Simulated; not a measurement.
The system is PdPt.

```
Pt Pd
1.0
     1.38340    0.79871    4.56037
    -1.38340    0.79871    4.56037
     0.00000   -1.59741    4.56037
Pt Pd
1 1
Cartesian
  0.0000 0.0000 6.8406
  0.0000 0.0000 0.0000
```

The cell comes from a database or a generator and needn't be the stable form of this composition.

Base run:

- Program: an electronic-structure code
- Functional: LDA
- Potentials or basis: all-electron LAPW, scalar-relativistic
- Cutoff: 272 eV
- Density cutoff: 1086 eV
- Basis error allowed: 0.001 eV/atom
- k mesh: 11 × 11 × 11
- Occupations: fermi-dirac, width 0.05 eV
- Spin: no spin polarisation

Its results: pressure -11.3 GPa.

The run is repeated on the same cell with these changes: functional from LDA to PBEsol. What comes out?

Pressure -5.8 GPa.

PBEsol binds less tightly than LDA, so the same cell stands under more pressure.

Not every run made on this cell is shown here.

Wall times with 2 atoms in the input: LDA band structure, 76 s; PBEsol band structure, 79 s. They ran on one thread of Arm Neoverse V2. The times give a sense of scale, and aren't a controlled comparison. The hosts were shared with other jobs. The program was a development build.
